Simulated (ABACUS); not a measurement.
# NbRu (P4/mmm) in ABACUS: a series of runs

One crystal, NbRu, is run at these levels: PBEsol; tasks: equation of state.

Everything below comes from runs of ABACUS 3.10.1. Logs are shortened: lines on timing, memory, paths and dates and some standing lists are left out, and cuts for length are marked.

### 1 Starting point

The structure is tetragonal, space group P4/mmm (No. 123). The conventional cell has a = 3.000 Å, b = 3.000 Å, c = 3.380 Å, α = 90.00°, β = 90.00°, γ = 90.00°. Ru (site symmetry 4/mmm) has 8 Nb at 2.71 Å and 4 Ru at 3.00 Å as nearest neighbours. Around Nb (site symmetry 4/mmm) lie 8 Ru at 2.71 Å and 4 Nb at 3.00 Å.

### 2 Equation of state, PBEsol, 14.30 Å³/atom (volume scaled by 0.94)

The input, INPUT:

```
INPUT_PARAMETERS
suffix              NbRu
calculation         scf
basis_type          pw
pseudo_dir          ./
symmetry            1
dft_functional      pbesol
ecutwfc             84
pseudo_rcut         7
nspin               1
nbands              19
ks_solver           dav
smearing_method     fd
smearing_sigma      0.00367493
scf_thr             1e-08
scf_nmax            100
mixing_type         broyden
mixing_beta         0.7
cal_force           1
cal_stress          1
kpar                4
```

The input, STRU:

```
ATOMIC_SPECIES
Ru 101.0700 Ru_ONCV_PBE-1.2.upf
Nb 92.9064 Nb_ONCV_PBE-1.2.upf

LATTICE_CONSTANT
1.8897261246

LATTICE_VECTORS
2.9387583261 0.0000000000 0.0000000000
0.0000000000 2.9387583261 0.0000000000
0.0000000000 0.0000000000 3.3110010475

ATOMIC_POSITIONS
Cartesian

Ru
0.0
1
1.4693791630 1.4693791630 1.6555005238 1 1 1

Nb
0.0
1
0.0000000000 0.0000000000 0.0000000000 1 1 1
```

The input, KPT:

```
K_POINTS
0
Gamma
6 6 6 0 0 0
```

Potentials or basis: SG15 ONCV 1.2 PBE, plane waves.

Launch:

```sh
> OMP_NUM_THREADS=1 mpirun -np 4 abacus > log
```

running log:

```text
ABACUS v3.10.1

               Atomic-orbital Based Ab-initio Computation at UStc

 ------------------------------------------------------------------------------------

 READING GENERAL INFORMATION
                           global_out_dir = OUT.NbRu/
                           global_in_card = INPUT
                               pseudo_dir = ./
                              orbital_dir =
                                    DSIZE = 4
                                    GSIZE = 1

 READING UNITCELL INFORMATION
                                    ntype = 2
                  lattice constant (Bohr) = 1.88973
              lattice constant (Angstrom) = 1

 READING ATOM TYPE 1
                               atom label = Ru
                      L=0, number of zeta = 1
                      L=1, number of zeta = 1
                      L=2, number of zeta = 1
             number of atom for this type = 1

 READING ATOM TYPE 2
                               atom label = Nb
                      L=0, number of zeta = 1
                      L=1, number of zeta = 1
                      L=2, number of zeta = 1
             number of atom for this type = 1

                        TOTAL ATOM NUMBER = 2
CARTESIAN COORDINATES ( UNIT =       1.889726124600 Bohr ).
    atom                   x                   y                   z     mag                  vx                  vy                  vz
tauc_Ru1            1.4693791630        1.4693791630        1.6555005238  0.0000        0.0000000000        0.0000000000        0.0000000000
tauc_Nb1            0.0000000000        0.0000000000        0.0000000000  0.0000        0.0000000000        0.0000000000        0.0000000000

                          Volume (Bohr^3) = 192.967
                             Volume (A^3) = 28.5948

 Lattice vectors: (Cartesian coordinate: in unit of a_0)
             +2.93876                  +0                  +0
                   +0            +2.93876                  +0
                   +0                  +0              +3.311
 Reciprocal vectors: (Cartesian coordinate: in unit of 2 pi/a_0)
             +0.34028                  -0                  +0
                   -0            +0.34028                  -0
                   +0                  -0           +0.302023
 The esolver type has been set to : ksdft_pw

                PAO radial cut off (Bohr) = 7

 Read in pseudopotential file is Ru_ONCV_PBE-1.2.upf
                     pseudopotential type = NC
          exchange-correlation functional = PBE
                 nonlocal core correction = 0
                        valence electrons = 16
                                     lmax = 2
                           number of zeta = 0
                     number of projectors = 6
                           L of projector = 0
                           L of projector = 0
                           L of projector = 1
                           L of projector = 1
                           L of projector = 2
                           L of projector = 2
 XC functional updated to : pbesol
          exchange-correlation functional = PBESOL
                PAO radial cut off (Bohr) = 7

 Read in pseudopotential file is Nb_ONCV_PBE-1.2.upf
                     pseudopotential type = NC
          exchange-correlation functional = PBE
                 nonlocal core correction = 0
                        valence electrons = 13
                                     lmax = 2
                           number of zeta = 0
                     number of projectors = 6
                           L of projector = 0
                           L of projector = 0
                           L of projector = 1
                           L of projector = 1
                           L of projector = 2
                           L of projector = 2
 XC functional updated to : pbesol
          exchange-correlation functional = PBESOL
     initial pseudo atomic orbital number = 0

 SETUP THE ELECTRONS NUMBER
            electron number of element Ru = 16
      total electron number of element Ru = 16
            electron number of element Nb = 13
      total electron number of element Nb = 13
            AUTOSET number of electrons:  = 29
                           occupied bands = 15
                                   NBANDS = 19
                                   NLOCAL = 18

%%%%%%%%%%%%%%%%%%%%%%%%%%%%%%%%%%%%%%%%%%%%%%%%%%%%%%%%%%%%%%%%%%%%%%%%%%%%%%%%%%%%%%%%%%%%%%%%%%%%%%%%%%
 Warning: the number of valence electrons in pseudopotential > 8 for Ru: [Kr] 4d7 5s1
 Warning: the number of valence electrons in pseudopotential > 5 for Nb: [Kr] 4d4 5s1
 Pseudopotentials with additional electrons can yield (more) accurate outcomes, but may be less efficient.
 If you're confident that your chosen pseudopotential is appropriate, you can safely ignore this warning.
%%%%%%%%%%%%%%%%%%%%%%%%%%%%%%%%%%%%%%%%%%%%%%%%%%%%%%%%%%%%%%%%%%%%%%%%%%%%%%%%%%%%%%%%%%%%%%%%%%%%%%%%%%

 SETUP THE PLANE WAVE BASIS
 energy cutoff for charge/potential (unit:Ry) = 336
            fft grid for charge/potential = [ 36, 36, 40 ]
[... 46 lines left out ...]
                       LATTICE CONSTANT A = 2.93876
                                C/A RATIO = 1.12667
Original cell was already a primitive cell.
                        ROTATION MATRICES = 16
              PURE POINT GROUP OPERATIONS = 16
                   SPACE GROUP OPERATIONS = 16
                              POINT GROUP = D_4h
               POINT GROUP IN SPACE GROUP = D_4h

 SETUP K-POINTS
                                    nspin = 1
                   Input type of k points = Monkhorst-Pack(Gamma)
                                   nkstot = 216
                       right hand lattice = 1
(for reciprocal lattice: )
                             BRAVAIS TYPE = 5
                     BRAVAIS LATTICE NAME = 05. Tetrogonal P (simple)
                                    ibrav = 5
                       right hand lattice = 1
(for k-lattice: )
                             BRAVAIS TYPE = 5
                     BRAVAIS LATTICE NAME = 05. Tetrogonal P (simple)
                                    ibrav = 5
                       right hand lattice = 1
                        ROTATION MATRICES = 16
                               nkstot_ibz = 40
K-POINTS REDUCTION ACCORDING TO SYMMETRY
     IBZ    DIRECT_X    DIRECT_Y    DIRECT_Z  WEIGHT  ibz2bz
       1  0.00000000  0.00000000  0.00000000  0.0046       0
       2  0.16666667  0.00000000  0.00000000  0.0185       1
       3  0.33333333  0.00000000  0.00000000  0.0185       2
       4  0.50000000  0.00000000  0.00000000  0.0093       3
       5  0.16666667  0.16666667  0.00000000  0.0185       7
       6  0.33333333  0.16666667  0.00000000  0.0370       8
[... 22 lines left out ...]
      29  0.50000000  0.33333333  0.33333333  0.0370      87
      30  0.50000000  0.50000000  0.33333333  0.0093      93
[... 10 further k points ...]

                               nkstot now = 40
[... K-POINTS DIRECT COORDINATES: 40 rows ...]

           k-point number in this process = 10
       minimum distributed K point number = 10
[... stars of the k points ...]

[... K-POINTS CARTESIAN COORDINATES: 10 rows ...]

[... K-POINTS DIRECT COORDINATES: 10 rows ...]

 SETUP PLANE WAVES FOR WAVE FUNCTIONS
     energy cutoff for wavefunc (unit:Ry) = 84
              fft grid for wave functions = [ 36, 36, 40 ]
                    number of plane waves = 3203
                         number of sticks = 241

 PARALLEL PW FOR WAVE FUNCTIONS
     PROC   COLUMNS(POT)             PW
        1            241           3203
 --------------- sum -------------------
        1            241           3203

 SETUP NONLOCAL PSEUDOPOTENTIALS IN PLANE WAVE BASIS
 Ru non-local projectors:
 projector 1 L=0
 projector 2 L=0
 projector 3 L=1
 projector 4 L=1
 projector 5 L=2
 projector 6 L=2
 Nb non-local projectors:
 projector 1 L=0
 projector 2 L=0
 projector 3 L=1
 projector 4 L=1
 projector 5 L=2
 projector 6 L=2
      TOTAL NUMBER OF NONLOCAL PROJECTORS = 36

 Init Non-Local PseudoPotential table :
 Init Non-Local-Pseudopotential done.

                                     npwx = 2536

 -------------------------------------------
 SELF-CONSISTENT
 -------------------------------------------
                                 init_chg = atomic

 PW ALGORITHM --------------- ION=   1  ELEC=   1--------------------------------
 Notice: Threshold on eigenvalues was too large.
 hsover_error=0.29 > DRHO=0.224605
 Origin diag ethr = 0.01
 New diag ethr = 0.000774499

 Density error is 0.217517670652
                          Error Threshold = 0.000774499325006
----------------------------------------------------------
     Energy           Rydberg                 eV
----------------------------------------------------------
 E_KohnSham     -302.4406053596      -4114.9155394593
 E_Harris       -303.9391056441      -4135.3036817841
 E_Fermi        1.7730881095         24.1241013454
----------------------------------------------------------
[... 75 lines left out ...]
 Density error is 8.27304899279e-09
                          Error Threshold = 1.5230552222e-10
----------------------------------------------------------
     Energy           Rydberg                 eV
----------------------------------------------------------
 E_KohnSham     -302.5270800308      -4116.0920877214
 E_KS(sigma->0) -302.5263629872      -4116.0823318418
 E_Harris       -302.5267584681      -4116.0877126362
 E_band         -4.5869975221        -62.4093030128
 E_one_elec     -44.6182648949       -607.0626374446
 E_Hartree      41.9653749628        570.9682182000
 E_xc           -33.5225928782       -456.0982748780
 E_Ewald        -266.3501631331      -3623.8798818396
 E_entropy(-TS) -0.0014340873        -0.0195117592
 E_descf        0.0000000000         0.0000000000
 E_exx          0.0000000000         0.0000000000
 E_Fermi        1.7290188508         23.5245083205
----------------------------------------------------------

 charge density convergence is achieved
 final etot is -4116.0920877 eV
 EFERMI = 23.524508321 eV

 STATE ENERGY(eV) AND OCCUPATIONS    NSPIN == 1
 1/10 kpoint (Cartesian) = 0.0000 0.0000 0.0000 (2527 pws)
       1       -49.4614     0.00925926
       2       -31.5053     0.00925926
       3       -19.4517     0.00925926
       4       -19.3285     0.00925926
       5       -19.3285     0.00925926
       6       -7.50132     0.00925926
[... 104 lines left out ...]
       6       -7.87076      0.0740741
[... 11 lines left out ...]
      18        25.7686    2.38800e-21
      19        27.3674    3.09486e-35

[... levels at 4 further k points ...]

------------------------------------------------------------------------------------------
 TOTAL-FORCE (eV/Angstrom)
------------------------------------------------------------------------------------------
                       Ru1         0.0000000000         0.0000000000         0.0000000000
                       Nb1         0.0000000000         0.0000000000         0.0000000000
------------------------------------------------------------------------------------------

----------------------------------------------------------------
 TOTAL-STRESS (KBAR)
----------------------------------------------------------------
       249.5884886952         0.0000000000        -0.0000000000
         0.0000000000       249.5884886952        -0.0000000000
         0.0000000000         0.0000000000       228.9222027700
----------------------------------------------------------------
 TOTAL-PRESSURE: 242.699727 KBAR

 --------------------------------------------
 !FINAL_ETOT_IS -4116.0920877213729909 eV
 --------------------------------------------
```

It took 8.2 s on 4 MPI ranks of Intel Xeon 6975P-C (Granite Rapids), shared host; peak memory 0.32 GiB.

Results:

```yaml
Free_energy: -4116.0921 eV
Pressure: 24.3 GPa
Band_gap_on_the_k_mesh: none (metal or under the smearing width)
```

Caveat: the potentials were made for another functional, which shifts forces and pressure.

### 3 Equation of state, PBEsol, 14.91 Å³/atom (volume scaled by 0.98)

INPUT is that of step 2.

The input, STRU:

```
ATOMIC_SPECIES
Ru 101.0700 Ru_ONCV_PBE-1.2.upf
Nb 92.9064 Nb_ONCV_PBE-1.2.upf

LATTICE_CONSTANT
1.8897261246

LATTICE_VECTORS
2.9798651651 0.0000000000 0.0000000000
0.0000000000 2.9798651651 0.0000000000
0.0000000000 0.0000000000 3.3573147527

ATOMIC_POSITIONS
Cartesian

Ru
0.0
1
1.4899325826 1.4899325826 1.6786573763 1 1 1

Nb
0.0
1
0.0000000000 0.0000000000 0.0000000000 1 1 1
```

KPT is that of step 2.

Potentials or basis: SG15 ONCV 1.2 PBE, plane waves.

Launch:

```sh
> OMP_NUM_THREADS=1 mpirun -np 4 abacus > log
```

It took 7.8 s on 4 MPI ranks of Intel Xeon 6975P-C (Granite Rapids), shared host; peak memory 0.32 GiB.

It converged, with:

```
Free energy            : -4116.2247 eV
Pressure               : 10.7 GPa
Band gap on the k mesh : none (metal or under the smearing width)
```

Caveat: the potentials were made for another functional, which shifts forces and pressure.

### 4 Equation of state, PBEsol, 15.51 Å³/atom (volume scaled by 1.02)

INPUT is that of step 3.

The input, STRU:

```
ATOMIC_SPECIES
Ru 101.0700 Ru_ONCV_PBE-1.2.upf
Nb 92.9064 Nb_ONCV_PBE-1.2.upf

LATTICE_CONSTANT
1.8897261246

LATTICE_VECTORS
3.0198681287 0.0000000000 0.0000000000
0.0000000000 3.0198681287 0.0000000000
0.0000000000 0.0000000000 3.4023847583

ATOMIC_POSITIONS
Cartesian

Ru
0.0
1
1.5099340644 1.5099340644 1.7011923792 1 1 1

Nb
0.0
1
0.0000000000 0.0000000000 0.0000000000 1 1 1
```

KPT is that of step 3.

Launch:

```sh
> OMP_NUM_THREADS=1 mpirun -np 4 abacus > log
```

It took 9.4 s on 4 MPI ranks of Intel Xeon 6975P-C (Granite Rapids), shared host; peak memory 0.32 GiB.

It converged, with:

```yaml
Free_energy: -4116.2637 eV
Pressure: -0.4 GPa
Band_gap_on_the_k_mesh: none (metal or under the smearing width)
```

Caveat: the potentials were made for another functional, which shifts forces and pressure.

### 5 Equation of state, PBEsol, 16.12 Å³/atom (volume scaled by 1.06)

INPUT is that of step 4.

The input, STRU:

```
ATOMIC_SPECIES
Ru 101.0700 Ru_ONCV_PBE-1.2.upf
Nb 92.9064 Nb_ONCV_PBE-1.2.upf

LATTICE_CONSTANT
1.8897261246

LATTICE_VECTORS
3.0588384673 0.0000000000 0.0000000000
0.0000000000 3.0588384673 0.0000000000
0.0000000000 0.0000000000 3.4462913398

ATOMIC_POSITIONS
Cartesian

Ru
0.0
1
1.5294192337 1.5294192337 1.7231456699 1 1 1

Nb
0.0
1
0.0000000000 0.0000000000 0.0000000000 1 1 1
```

KPT is that of step 4.

Launch:

```sh
> OMP_NUM_THREADS=1 mpirun -np 4 abacus > log
```

Run time: 11 s. Hardware: 4 MPI ranks of Intel Xeon 6975P-C (Granite Rapids), shared host; peak memory 0.32 GiB.

It converged, with:

```yaml
Free_energy: -4116.2267 eV
Pressure: -9.4 GPa
Band_gap_on_the_k_mesh: none (metal or under the smearing width)
```

Caveat: the potentials were made for another functional, which shifts forces and pressure.

### 6 Equation of state, PBEsol

Potentials or basis: SG15 ONCV 1.2 PBE, plane waves.

No new run: the results of the series are fitted here.

Results:

```
Equilibrium volume                        : 15.50 Å³/atom
Bulk modulus at fixed shape and positions : 256 GPa
Pressure derivative of the bulk modulus   : 4.2 (rough: it moves with the points fitted)
```

Energy against volume, from the lowest point:
| volume (Å³/atom) | energy (meV/atom) |
| --- | --- |
| 14.297 | 85.83 |
| 14.906 | 19.54 |
| 15.514 | 0.00 |
| 16.123 | 18.53 |

Caveat: the cell was scaled at fixed shape and fractional positions, which overstates the stiffness of a crystal with free parameters, most of all of layers and chains; the potentials were made for another functional, which shifts forces and pressure.

### 7 The reference run

An earlier run on the cell as given: functional PBEsol; potentials or basis PseudoDojo NC SR 0.4.1 PBEsol standard; cutoff 1143 eV; density cutoff 4572 eV; basis plane waves; k mesh 9 × 9 × 8; occupations fermi-dirac, width 0.05 eV; no spin polarisation.

* Pressure: 4.9 GPa
* Band gap on the k mesh: none (metal or under the smearing width)
